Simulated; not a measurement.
**YB₂: enthalpy against pressure**

YB₂, P6/mmm, a = 3.273 Å, c = 3.826 Å. The structure is a COD entry; whether it is the stable form wasn't checked. The program: PBEsol, PAW, 420 eV, Γ-centred 15×15×12 mesh on 3 atoms, Gaussian smearing 0.10 eV; no spin polarisation. Cell and atoms are relaxed at each pressure, and no other structure is tried, so the rows at high pressure may lie past a change of phase. y is the enthalpy over the state at zero pressure; there V0 = 11.828 Å³/atom. The pressures are the targets, met within 0.04 GPa.

```
P (GPa) y (eV/atom)
   -3.0      -0.2234
    0.0       0.0000
    3.0       0.2196
    8.0       0.5777
   15.0       1.0647
   30.0            ?
   60.0       3.8901
```

Task: Fit y = c1 P + c2 P² + c3 P³ to the other rows, say what c1 and c2 mean, and predict the missing value.

Result: Least squares on the rows shown. y = 0.073792 P − 0.00020073 P² + 8.5737×10⁻⁷ P³. Since dH/dP = V, c1 is V0: 0.073792 eV/GPa × 160.2 = 11.821 Å³ against 11.828; c2 = −V0/(2B0) gives B0 = 184 GPa, where a Birch–Murnaghan fit to the volumes of the same runs (not shown) gives 173 GPa: a cubic over this range folds the higher terms into c2. At P = 30.0 the fit asked for gives 2.0563 eV/atom. The run gave 2.0594 eV/atom, so the fit is 0.0031 eV/atom too low, 0.075 % of the span of the series, against an rms of 0.0001 eV/atom on the fitted rows. With a term in P⁴ added, a fit to the same known rows predicts 2.0615 eV/atom, a smaller miss on the other side.

Cost: 7 of the runs behind this (inputs of 3 atoms) needed 32 to 49 s of wall time each (median 38 s), on one thread (processor not recorded). Of these: PBEsol cell relaxation, 32 s. The program was a development build.
